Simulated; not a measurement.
The cell is KCuSe (started from an entry of an open crystallographic database); cell and atoms were relaxed with r2SCAN. It is hexagonal, P6_3/mmc (No. 194); a = 4.156 Å, c = 9.647 Å in the conventional setting, 24.05 Å³ an atom. K has 6 Se at 3.40 Å and 6 Cu at 3.40 Å; Cu has 3 Se at 2.40 Å and 6 K at 3.40 Å; Se has 3 Cu at 2.40 Å and 6 K at 3.40 Å.

4 runs of the program on this cell differ in the functional (and in the settings that go with it). Levels are in eV from each run's valence top; v1 is the last filled band, c1 the first empty one.

Run A, mean stress +1.5 GPa (compression positive):
```
point     v5     v3     v1    c1    c2    c3
    Γ  -2.41  -0.11   0.00  0.24  1.17  2.56
    M  -2.37  -1.65  -1.42  1.42  1.95  2.60
    K  -2.41  -2.17  -1.27  2.02  2.02  3.70
```

Run B, mean stress +1.2 GPa (compression positive):
```
point     v5     v3     v1    c1    c2    c3
    Γ  -2.77  -0.12   0.00  1.35  2.54  3.65
    M  -3.01  -1.91  -1.68  2.45  3.09  3.79
    K  -3.06  -2.92  -1.50  3.10  3.10  4.85
```

Run C, mean stress 0.0 GPa (compression positive):
```
point     v5     v3     v1    c1    c2    c3
    Γ  -2.43  -0.10   0.00  0.61  1.56  2.82
    M  -2.37  -1.67  -1.48  1.66  2.22  2.92
    K  -2.43  -2.16  -1.33  2.26  2.26  3.98
```

Run D, mean stress -3.2 GPa (compression positive):
```
point     v5     v3     v1    c1    c2    c3
    Γ  -2.45  -0.11   0.00  0.09  1.06  2.46
    M  -2.42  -1.66  -1.41  1.34  1.88  2.52
    K  -2.46  -2.23  -1.26  1.97  1.97  3.63
```

**Question.** Match the runs to LDA, PBE, r2SCAN, HSE06.

**Answer.** A is PBE, B is HSE06, C is r2SCAN, D is LDA. In order of the gap: LDA 0.09, PBE 0.24, r2SCAN 0.61, HSE06 1.35 eV. The stress vanishes for r2SCAN, which relaxed the cell.

Spin-unpolarised throughout; all numbers are computed.

Spin-orbit coupling is left out.

The stress of a hybrid is loosely converged in these runs.

Gaps or overlaps of about a tenth of an eV are at the limit of these meshes: between the points read a gap can be smaller or closed.

The meshes of the hybrids are coarse, so their gaps aren't converged to the digits shown.

Wall times with 6 atoms in the input: LDA single point, 12 s on 2 threads; PBE relaxation, 20 s on 2 threads; PBE band structure, 20 s on 2 threads; r2SCAN single point, 25 s on 2 threads; r2SCAN relaxation, 27 s on 2 threads; HSE06 single point, 74 s on one NVIDIA H100 GPU, with 2 threads. They ran on 2 threads of AMD EPYC 7R13 (Zen 3), plus one NVIDIA H100 GPU for one of the runs. This isn't a like-for-like benchmark. The hosts were shared, and the program was a development build.
